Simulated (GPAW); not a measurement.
**Na3N in GPAW: convergence with k mesh**

Input of the first run (k mesh 2 × 2 × 2); the others differ in this setting and in those tied to it:

Contents of run.py:

```python
from ase.dft.bandgap import bandgap
from ase.io import read, write
from ase.units import GPa
from gpaw import GPAW, PW

atoms = read('POSCAR')

calc = GPAW(mode=PW(800),
            xc='PBE',
            kpts={'size': (2, 2, 2), 'gamma': True},
            occupations={'name': 'fermi-dirac', 'width': 0.05},
            nbands=25,
            convergence={'density': 1e-05, 'energy': 1e-05},
            maxiter=100,
            txt='gpaw.txt')
atoms.calc = calc
energy = atoms.get_potential_energy()
forces = atoms.get_forces()
stress = atoms.get_stress()
calc.write('gs.gpw')
write('result.traj', atoms)
print(f'Energy: {energy:.6f} eV')
print('Forces (eV/A):')
print(forces.round(4))
print('Stress (GPa):', (stress / GPa).round(3))
print('Fermi level:', round(calc.get_fermi_level(), 4), 'eV')
print(f'Gap: {bandgap(calc)[0]:.4f} eV, direct: {bandgap(calc, direct=True)[0]:.4f} eV')
```

File POSCAR:

```
Na3N
1.0
    4.4849522742      0.0000000000      0.0000000000
   -2.2424761371      3.8840826042      0.0000000000
    0.0000000000      0.0000000000      4.7592360000
Na N
3 1
Direct
    0.0000000000      0.0000000000      0.5000000000
    0.6666666667      0.3333333333      0.0000000000
    0.3333333333      0.6666666667      0.0000000000
    0.0000000000      0.0000000000      0.0000000000
```

Potentials or basis: GPAW PAW data sets (gpaw-data 1.2.1), pw.

Command:

```bash
$ OMP_NUM_THREADS=1 python run.py
```

The cell comes from a database or a generator and needn't be the stable form of this composition.

Hardware: 1 thread of Arm Neoverse V1 (shared host).

| k mesh | energy less the tightest run, at zero smearing (meV/atom) | pressure (GPa) | SCF cycles | CPU time (s) | peak memory (GiB) |
| --- | --- | --- | --- | --- | --- |
| 2 × 2 × 2 | 83.33 | 0.12 | 11 | 12 | 0.19 |
| 3 × 3 × 3 | 7.84 | -0.25 | 11 | 15 | 0.19 |
| 4 × 4 × 3 | 3.42 | -0.23 | 11 | 19 | 0.19 |
| 5 × 5 × 4 | 0.60 | -0.25 | 11 | 34 | 0.21 |
| 6 × 6 × 5 | 0.01 | -0.25 | 11 | 45 | 0.22 |
| 8 × 8 × 6 | 0.01 | -0.24 | 11 | 78 | 0.28 |
| 9 × 9 × 8 | 0.00 | -0.24 | 11 | 110 | 0.33 |

Against the tightest run, the energy stays within 1 meV/atom from 5 × 5 × 4 on; the pressure stays within 0.1 GPa from 3 × 3 × 3 on. Meshes of other sizes hit other points, so gaps and Fermi surfaces needn't settle smoothly. The tightest run that finished is the yardstick and may itself not be fully converged.
